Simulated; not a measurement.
Space group Pm-3m (No. 221). a = 4.006 Å, b = 4.006 Å, c = 4.006 Å, α = 90.00°, β = 90.00°, γ = 90.00°
```
atom site symmetry x y z
  Sn    1a m-3m  0.0000  0.0000  0.0000
  Pt    3c    4/mm.m  0.0000  0.5000  0.5000
```

Equation of state of this SnPt3 structure (not necessarily the ground state), with shape and atoms relaxed at each volume where symmetry leaves them free. It has no gap at any of these volumes. All numbers below come from DFT PBEsol, scalar-relativistic, plane waves, PAW.

Plane waves to 420 eV, a k mesh through Γ of 10×10×10 on the computed 4-atom cell and Gaussian smearing (0.10 eV); no spin polarisation.

```
V (Å³/atom) E − E(largest V) (meV/atom) P (GPa)
     14.147                       122.32    41.16
     14.630                        19.19    27.80
     15.112                       -47.29    16.73
     15.594                       -83.38     7.56
     16.077                       -94.33    -0.03
     16.559                       -84.49    -6.29
     17.041                       -57.48   -11.45
     17.684                         0.00   -16.92
```

Fit a third-order Birch–Murnaghan equation to E(V).

V0 = 16.07 Å³/atom, B0 = 229 GPa, B0' = 5.3.

Spin-orbit coupling is left out, which matters for the bands of heavy elements.

Wall times with 4 atoms in the input, where recorded: PBEsol single point (4 runs), 15 to 20 s each; PBEsol cell relaxation, 69 s. They ran on one thread of Intel Xeon at 2.5 GHz (Skylake/Cascade Lake). This isn't a like-for-like benchmark. The hosts were shared, and the program was a development build.
